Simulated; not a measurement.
**MgSb2O6 (P4_2/mnm) by several functionals**

All numbers come from a plane-wave code. Non-magnetic throughout; all numbers are computed.

Structure: an 18-atom cell of MgSb2O6 (P4_2/mnm) from a materials database, at its r2SCAN minimum. The symmetry is P4_2/mnm (No. 136, tetragonal); conventional cell a = 4.667 Å, c = 9.263 Å, 11.21 Å³ an atom. Around Mg lie 6 O at 2.05–2.06 Å; around Sb lie 6 O at 1.98–2.00 Å; around O lie 2 Sb at 1.98–1.99 Å and 1 Mg at 2.06 Å; around O lie 2 Sb at 2.00 Å and 1 Mg at 2.05 Å.

```
CELL_PARAMETERS angstrom
4.66741 0.00000 0.00000
0.00000 4.66741 0.00000
0.00000 0.00000 9.26345
ATOMIC_POSITIONS crystal
Mg 0.00000 0.00000 0.00000
Mg 0.50000 0.50000 0.50000
Sb 0.50000 0.50000 0.83229
Sb 0.00000 0.00000 0.33229
Sb 0.50000 0.50000 0.16771
Sb 0.00000 0.00000 0.66771
O 0.69844 0.69844 0.67200
O 0.30156 0.30156 0.67200
O 0.69844 0.69844 0.32800
O 0.19844 0.80156 0.17200
O 0.80156 0.19844 0.17200
O 0.80156 0.19844 0.82800
O 0.31009 0.31009 0.00000
O 0.18991 0.81009 0.50000
O 0.81009 0.18991 0.50000
O 0.68991 0.68991 0.00000
O 0.30156 0.30156 0.32800
O 0.19844 0.80156 0.82800
```

Relaxed lattice by functional, symmetry kept:
```
functional  k mesh  a (Å)  c (Å)  volume (Å³/atom)
       PBE   6×6×4  4.733  9.387             11.68
    r2SCAN   6×6×4  4.667  9.263             11.21
```

Gaps on the r2SCAN cell, each the least over its mesh and the special points:
```tsv
level	k mesh	gap (eV)	kind	edges	least direct gap (eV)
PBE	6×6×4	1.49	direct	Γ	1.49
PBE+SOC	6×6×4	1.49	direct	Γ	1.49
r2SCAN	6×6×4	2.12	direct	Γ	2.12
HSE06	4×4×2	3.20	direct	Γ	3.20
PBE0	4×4×2	3.94	direct	Γ	3.94
```
PBE: smearing of 0.02 eV; the others have fixed occupations.
Wave cutoffs: 420 eV, 500 eV (r2SCAN).

With HSE06 the gap is 3.20 eV and direct, at Γ. Spin-orbit coupling changes the PBE gap by +0.01 eV, to 1.49 eV.

r2SCAN covers 37 % of the step from PBE to HSE06. For gaps to 0.1 eV, spin-orbit coupling (up to 0.01 eV here) can be left out. Among these functionals the gap stays direct.

Only the levels marked +SOC include spin-orbit coupling.

The meshes of the hybrids are coarse, so their gaps aren't converged to the digits shown.

Cost: 7 timed runs behind this (inputs of 18 atoms) needed 24 s to 1.9 min of wall time each (median 43 s), on one NVIDIA H100 GPU, with 4 threads of AMD EPYC 7R13 (Zen 3). Among them: PBE band structure, 27 s; r2SCAN single point, 34 s; r2SCAN relaxation, 43 s; PBE relaxation, 50 s; PBE0 single point, 1.8 min; HSE06 single point, 1.9 min. Each time covers all that its run computed. The hosts were shared, and the program was a development build.
